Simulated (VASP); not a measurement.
# SnS2 (Berndtite-2T) (P-3m1) in VASP: G0W0 quasiparticle levels with LDA

Aim: the G0W0 quasiparticle levels of SnS2 (Berndtite-2T) with LDA.

All numbers are computed with VASP 6.6.1; they aren't measurements. Logs are shortened: lines on timing, memory, paths and dates and some standing lists are left out, and cuts for length are marked.

### 1 The crystal as given

Symmetry: P-3m1, No. 164, trigonal system. The conventional cell has a = 3.639 Å, b = 3.639 Å, c = 5.868 Å, α = 90.00°, β = 90.00°, γ = 120.00°. Sn (site symmetry -3m) is surrounded by 6 S at 2.56 Å. Around S (site symmetry 3m) lie 3 Sn at 2.56 Å.

### 2 G0W0 quasiparticle levels, LDA

File POSCAR:

```
SnS2
1.0
    3.6390000000      0.0000000000      0.0000000000
   -1.8195000000      3.1514664444      0.0000000000
    0.0000000000      0.0000000000      5.8680000000
Sn S
1 2
Direct
    0.0000000000      0.0000000000      0.0000000000
    0.6666666667      0.3333333333      0.7500000000
    0.3333333333      0.6666666667      0.2500000000
```

File INCAR.step1:

```
SYSTEM = SnS2
  ALGO = Fast
  EDIFF = 1E-8
  ENCUT = 500
  ISMEAR = 0
  LASPH = .TRUE.
  LCHARG = .FALSE.
  LREAL = .FALSE.
  LWAVE = .TRUE.
  NELM = 80
  PREC = Accurate
  SIGMA = 0.01
```

File INCAR.step2:

```
SYSTEM = SnS2
  ALGO = Exact
  EDIFF = 1E-8
  ENCUT = 500
  ISMEAR = 0
  ISTART = 1
  LASPH = .TRUE.
  LCHARG = .FALSE.
  LOPTICS = .TRUE.
  LREAL = .FALSE.
  LWAVE = .TRUE.
  NBANDS = 102
  NELM = 1
  PREC = Accurate
  SIGMA = 0.01
```

File INCAR.step3:

```
SYSTEM = SnS2
  ALGO = EVGW0
  EDIFF = 1E-8
  ENCUT = 500
  ENCUTGW = 100
  ISMEAR = 0
  ISTART = 1
  LASPH = .TRUE.
  LCHARG = .FALSE.
  LREAL = .FALSE.
  LWAVE = .FALSE.
  NBANDS = 102
  NBANDSGW = 21
  NELMGW = 1
  NOMEGA = 64
  PREC = Accurate
  PRECFOCK = Fast
  SIGMA = 0.01
```

File KPOINTS:

```
k-points
0
G
  4 4 2
  0 0 0
```

Potentials or basis: VASP PAW LDA potentials, release 64 (Sn_d_GW, S_GW).

Command:

```sh
$ cat potpaw_LDA.64/Sn_d_GW/POTCAR potpaw_LDA.64/S_GW/POTCAR > POTCAR
$ cp INCAR.step1 INCAR
$ mpirun -np 1 vasp_std > vasp.out
$ cp INCAR.step2 INCAR
$ mpirun -np 1 vasp_std > vasp.out
$ cp INCAR.step3 INCAR
$ mpirun -np 1 vasp_std > vasp.out
```

OUTCAR:

```text
SYSTEM = SnS2
   EDIFF = 1E-8
   ENCUT = 500
   ENCUTGW = 100
   ISMEAR = 0
   ISTART = 1
   LASPH = .TRUE.
   LREAL = .FALSE.
   NELMGW = 1
   PREC = Accurate
   PRECFOCK = Fast

 ion  position               nearest neighbor table
   1  0.000  0.000  0.000-   2 2.56   3 2.56   2 2.56   3 2.56   2 2.56   3 2.56
   2  0.667  0.333  0.750-   1 2.56   1 2.56   1 2.56
   3  0.333  0.667  0.250-   1 2.56   1 2.56   1 2.56

  LATTYP: Found a hexagonal cell.
 ALAT       =     3.6390000000
 C/A-ratio  =     1.6125309151

  Lattice vectors:

 A1 = (   3.6390000000,   0.0000000000,   0.0000000000)
 A2 = (  -1.8195000000,   3.1514664444,   0.0000000000)
 A3 = (   0.0000000000,   0.0000000000,   5.8680000000)

Analysis of symmetry for initial positions (statically):
=====================================================================
 Subroutine PRICEL returns:
 Original cell was already a primitive cell.

 Routine SETGRP: Setting up the symmetry group for a
 hexagonal supercell.

 Subroutine GETGRP returns: Found 12 space group operations
 (whereof 12 operations were pure point group operations)
 out of a pool of 24 trial point group operations.

The static configuration has the point symmetry D_3d.

Analysis of symmetry for dynamics (positions and initial velocities):
=====================================================================
 Subroutine PRICEL returns:
 Original cell was already a primitive cell.

 Routine SETGRP: Setting up the symmetry group for a
 hexagonal supercell.

 Subroutine GETGRP returns: Found 12 space group operations
 (whereof 12 operations were pure point group operations)
 out of a pool of 24 trial point group operations.

The dynamic configuration has the point symmetry D_3d.

 Subroutine INISYM returns: Found 12 space group operations
 (whereof 12 operations are pure point group operations),
 and found     1 'primitive' translations

----------------------------------------------------------------------------------------

                                     Primitive cell

  volume of cell :      67.2953

  direct lattice vectors                    reciprocal lattice vectors
     3.639000000  0.000000000  0.000000000     0.274800769  0.158656298  0.000000000
    -1.819500000  3.151466444  0.000000000     0.000000000  0.317312596  0.000000000
     0.000000000  0.000000000  5.868000000     0.000000000  0.000000000  0.170415815

  length of vectors
     3.639000000  3.639000000  5.868000000     0.317312596  0.317312596  0.170415815

  position of ions in fractional coordinates (direct lattice)
     0.000000000  0.000000000  0.000000000
     0.666666667  0.333333333  0.750000000
     0.333333333  0.666666667  0.250000000

  ion indices of the primitive-cell ions
   primitive index   ion index
                 1           1
                 2           2
                 3           3

----------------------------------------------------------------------------------------

 KPOINTS: k-points

Automatic generation of k-mesh.
 Grid dimensions read from file:
 generate k-points for:    4    4    2

 Generating k-lattice:

  Cartesian coordinates                     Fractional coordinates (reciprocal lattice)
     0.068700192  0.039664075  0.000000000     0.250000000  0.000000000  0.000000000
     0.000000000  0.079328149  0.000000000     0.000000000  0.250000000  0.000000000
     0.000000000  0.000000000  0.085207907     0.000000000  0.000000000  0.500000000

  Length of vectors
     0.079328149  0.079328149  0.085207907

  Shift w.r.t. Gamma in fractional coordinates (k-lattice)
     0.000000000  0.000000000  0.000000000

 Subroutine IBZKPT returns following result:
 ===========================================

 Found      8 irreducible k-points:

 Following reciprocal coordinates:
            Coordinates               Weight
  0.000000  0.000000  0.000000      1.000000
  0.250000  0.000000  0.000000      6.000000
  0.500000  0.000000  0.000000      3.000000
  0.250000  0.250000  0.000000      6.000000
  0.000000  0.000000  0.500000      1.000000
  0.250000  0.000000  0.500000      6.000000
  0.500000  0.000000  0.500000      3.000000
  0.250000  0.250000  0.500000      6.000000
   k-points           NKPTS =      8   k-points in BZ     NKDIM =     32   number of bands    NBANDS=    102
   number of dos      NEDOS =    301   number of ions     NIONS =      3
   total plane-waves  NPLWV =  37632
   dimension x,y,z NGX =    28 NGY =   28 NGZ =   48
   dimension x,y,z NGXF=    56 NGYF=   56 NGZF=   96
   ions per type =               1   2
   NGX,Y,Z   is equivalent  to a cutoff of  12.79, 12.79, 13.60 a.u.
   NGXF,Y,Z  is equivalent  to a cutoff of  25.58, 25.58, 27.20 a.u.
 SYSTEM =  SnS2
   PREC   = accura    normal or accurate (medium, high low for compatibility)
   ISTART =      1    job   : 0-new  1-cont  2-samecut
   ICHARG =      0    charge: 1-file 2-atom 10-const
   ISPIN  =      1    spin polarized calculation?
   LNONCOLLINEAR =      F non collinear calculations
   LSORBIT =      F    spin-orbit coupling
   LASPH  =      T    aspherical Exc in radial PAW
   ENCUT  =  500.0 eV  36.75 Ry    6.06 a.u.   6.63  6.63 10.70*2*pi/ulx,y,z
   NELM   =     60;   NELMIN=  2; NELMDL=  0     # of ELM steps
   EDIFF  = 0.1E-07   stopping-criterion for ELM
   LREAL  =      F    real-space projection
   EDIFFG = 0.1E-06   stopping-criterion for IOM
   NSW    =      0    number of steps for IOM
   IBRION =     -1    ionic relax: 0-MD 1-quasi-New 2-CG
   NFREE  =      0    steps in history (QN), initial steepest desc. (CG)
   ISIF   =      0    stress and relaxation
   ISYM   =      3    0-nonsym 1-usesym 2-fastsym
   POTIM  = 0.5000    time-step for ionic-motion
   TEBEG  =    0.0;   TEEND  =   0.0 temperature during run
   PSTRESS=    0.0 pullay stress
   NELECT =      26.0000    total number of electrons
   NUPDOWN=      -1.0000    fix difference up-down
   EMIN   =  10.00;   EMAX   =-10.00  energy-range for DOS
   EFERMI =   0.00;   METHOD = LEGACY
   ISMEAR =     0;   SIGMA  =   0.01  broadening in eV -4-tet -1-fermi 0-gaus
   EFERMI_NEDOS =   21; number of points for ismear=-14 and -15
   IALGO  =     38    algorithm
   IMIX   =      4    mixing-type and parameters
     AMIX     =   0.40;   BMIX     =  1.00
     AMIX_MAG =   1.60;   BMIX_MAG =  1.00
  volume/ion in A,a.u.               =      22.43       151.38
  Fermi-wavevector in a.u.,A,eV,Ry     =   1.192352  2.253218 19.343434  1.421702
  Thomas-Fermi vector in A             =   2.328392
   LORBIT       =      0    0 simple, 1 ext, 2 COOP (PROOUT), +10 PAW based schemes
   GGA     = CA    functional components
   LHFCALC =     T    Hartree Fock is set to
   PRECFOCK=fast      Normal, Fast or Accurate (Low or Medium for compatibility)
   ENCUT4O =  -1.0   cutoff for four orbital integrals eV
   NKREDX  =     1    reduce k-point grid by
   NKREDY  =     1    reduce k-point grid by
   NKREDZ  =     1    reduce k-point grid by
   AEXX    =    1.0000 exact exchange contribution
   HFSCREEN=    0.0000 screening length (either q_TF or 0.3 A-1)
   HFSCREENC=   0.0000 screening length for correlation (either q_TF or 0.3 A-1)
   ENCUTFOCK=  -1.0 apply spherical cutoff to Coloumb kernel
   IVDW    =     0    specifies the selected vdW correction
   LEPSILON=     F    determine dielectric tensor
   LRPA    =     F    only Hartree local field effects (RPA)
   LRPAFORCE           =     F    calculate RPA forces
   ENCUTGW             = 100.0    cutoff for response function in eV
   ENCUTGWSOFT         =  80.0    soft cutoff for Coulomb kernel in GW response function in eV
   ENCUTLF             =  -1.0    cutoff for local field effects
   NELMGW              =     1    number of iterations in solving QP/BSE equation
   NELMHF              =     1    number of iterations in the inner HF iteration
   NKREDLFX            =     1    NKREDLFY  =   1   NKREDLFZ  =   1
 non-spin polarized calculation
 Gauss-broadening in eV      SIGMA  =   0.01
  energy-cutoff  :      500.00
  volume of cell :       67.30
 maximum number of plane-waves:      1737
 NGX is ok and might be reduce to    28
  NGX = 16; NGY = 16; NGZ = 28
   NGX = 13   NGY = 13   NGZ = 21
 maximum number of plane-waves:       160
 NGX is ok and might be reduce to    14

 QP shifts <psi_nk| G(iteration)W_0 |psi_nk>: iteration 1
 for sc-GW calculations column KS-energies equals QP-energies in previous step
 and V_xc(KS)=  KS-energies - (<T + V_ion + V_H > + <T+V_H+V_ion>^1  + <V_x>^1)

 k-point   1 :       0.0000    0.0000    0.0000
  band No.  KS-energies  QP-energies   sigma(KS)   V_xc(KS)     V^pw_x(r,r')   Z            occupation Imag(sigma)

      1     -17.2288     -19.1128     -20.1525     -17.4453     -27.1143       0.6959       2.0000       0.7004
      2     -17.2288     -19.1128     -20.1525     -17.4453     -27.1143       0.6959       2.0000       0.7004
      3     -17.1822     -19.0624     -20.1276     -17.4054     -26.9616       0.6907       2.0000       0.6247
      4     -17.1529     -19.0564     -20.1811     -17.4587     -27.0325       0.6992       2.0000       0.6399
      5     -17.1529     -19.0564     -20.1811     -17.4587     -27.0325       0.6992       2.0000       0.6399
      6     -10.1790     -10.0924     -12.6139     -12.7483     -20.7247       0.6446       2.0000       1.5066
[... 13 lines left out ...]
     20      13.1132      13.9021     -10.0513     -11.0780      -5.1804       0.7684       0.0000      -0.2242
     21      14.0370      14.7027      -9.5201     -10.4018      -4.2948       0.7550       0.0000      -0.3287

 k-point   2 :       0.2500    0.0000    0.0000
  band No.  KS-energies  QP-energies   sigma(KS)   V_xc(KS)     V^pw_x(r,r')   Z            occupation Imag(sigma)

      1     -17.2685     -19.1321     -20.0814     -17.4099     -27.1165       0.6976       2.0000       0.7350
      2     -17.2029     -19.1132     -20.1922     -17.4770     -27.1760       0.7035       2.0000       0.7135
      3     -17.1765     -19.0661     -20.1412     -17.4248     -26.9855       0.6956       2.0000       0.6382
      4     -17.1504     -19.0446     -20.1632     -17.4377     -26.9907       0.6950       2.0000       0.6240
      5     -17.1432     -19.0497     -20.1745     -17.4561     -27.0010       0.7013       2.0000       0.6258
      6      -9.4809      -9.4083     -12.8087     -12.9264     -20.7151       0.6172       2.0000       1.3054
[... 13 lines left out ...]
     20      13.7691      14.4269      -9.2211     -10.0862      -4.2940       0.7603       0.0000      -0.2527
     21      13.7768      14.5716      -9.7051     -10.7427      -4.7000       0.7660       0.0000      -0.2536
[... 108 lines left out ...]
      5     -17.1146     -19.0206     -20.2010     -17.4870     -27.0337       0.7023       2.0000       0.6251
      6      -8.0678      -8.0314     -13.5165     -13.5747     -21.0993       0.6256       2.0000       1.0441
[... 13 lines left out ...]
     20      15.0476      15.7053      -9.5179     -10.3991      -4.1310       0.7464       0.0000      -0.3673
     21      15.5155      16.2398      -9.6189     -10.5747      -4.4438       0.7578       0.0000      -0.3739

 k-point   8 :       0.2500    0.2500    0.5000
  band No.  KS-energies  QP-energies   sigma(KS)   V_xc(KS)     V^pw_x(r,r')   Z            occupation Imag(sigma)

      1     -17.2788     -19.1165     -20.0533     -17.4007     -27.1321       0.6928       2.0000       0.7528
      2     -17.2230     -19.1037     -20.1476     -17.4519     -27.1616       0.6976       2.0000       0.7237
      3     -17.1697     -19.0591     -20.1435     -17.4262     -26.9722       0.6953       2.0000       0.6347
      4     -17.1485     -19.0500     -20.1650     -17.4445     -26.9909       0.6990       2.0000       0.6248
      5     -17.1184     -19.0322     -20.1955     -17.4719     -27.0237       0.7027       2.0000       0.6226
      6      -8.1910      -8.1755     -13.4583     -13.4830     -20.9534       0.6268       2.0000       1.0494
[... 13 lines left out ...]
     20      12.6860      13.2894      -8.9084      -9.6951      -4.1526       0.7670       0.0000      -0.1987
     21      13.3182      14.0289      -9.5633     -10.4945      -4.6636       0.7632       0.0000      -0.2338
```

It took 3.2 min on 1 thread of Intel Xeon 6975P-C (Granite Rapids), shared host; peak memory 0.81 GiB.

Results:

| Item | Value |
| --- | --- |
| Band gap on the k mesh, mean-field level | 1.34 eV, indirect (least direct gap 1.74 eV) |
| Quasiparticle gap | 2.20 eV |
| Least direct quasiparticle gap | 2.70 eV |

Caveat: the k mesh is coarse (spacing up to 0.54 Å⁻¹), so the values aren't converged; bands, screening cutoff and mesh are small and nothing is extrapolated, so the quasiparticle values aren't converged; spin-orbit coupling is left out, which moves the levels of the heavy elements. A k mesh can miss the band edges.
